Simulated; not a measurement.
TiRu: pressure against volume per atom

Results calculated with an electronic-structure code, not measured. Periodic Kohn-Sham DFT of a crystal at fixed atoms; pressure and stress are positive in compression; the energy is the free energy less that of spherical unpolarised free atoms; site moments are those in the method's own spheres, positive along +z.

Cell of the first row (space group Pm-3m, No. 221):
```
CELL_PARAMETERS angstrom
3.02550 0.00000 0.00000
0.00000 3.02550 0.00000
0.00000 0.00000 3.02550
ATOMIC_POSITIONS crystal
Ti 0.50000 0.50000 0.50000
Ru 0.00000 0.00000 0.00000
```

Settings of every row: method frozen-core PAW; functional PBE; relativity scalar; k mesh 13x13x13; filling fermi-dirac; smearing width 0.08 eV; wave cutoff 420 eV; paw set soft_2.

Atom start moment: 0 on all atoms.

```csv
row,volume per atom (Å³),pressure (GPa)
1,13.848,13.169
2,14.136,7.853
3,14.425,?
4,14.713,-1.242
5,15.002,-5.124
```

Question: what pressure should row 3 give?

Worked fit of pressure. Take u = (V_r/V)^(2/3) − 1 with V_r = 14.424 Å³ an atom, which is twice the finite (Eulerian) strain; such expansions in the strain, on which the Birch-Murnaghan equation of state is built, carry the rest volume and the bulk modulus. The shown rows have u = 0.02754, 0.01354, -0.01314, -0.02585. Least squares give pressure = 3.0717 + 340.951 × u + 929.2 × u² GPa; a straight line predicts inner rows, each left out in turn, worse (root mean square 0.38 against 0.014 GPa). The rows lie off it by 0.003, -0.006, 0.006, -0.003 (root mean square 0.0047 GPa). The pressure vanishes at u = -0.0092, or V = 14.63 Å³ an atom, and there the bulk modulus at fixed shape and fractions is B = −V dP/dV = (2/3)(1 + u) dP/du = 214 GPa. The withheld row has u = -5e-05, so the fit gives 3.0717 + 340.951 × (-5e-05) + 929.2 × (-5e-05)² = 3.055 GPa.

The calculation gave 3.067 GPa. The fit lies 0.012 GPa (0.066 % of the column's range) below it; its largest miss of a shown row is 0.006 GPa.

Time and hardware: 5 timed runs behind this (inputs of 2 atoms) needed 1.8 to 9.5 s of wall time each (median 1.8 s), on one thread (processor not recorded). The program was a development build.
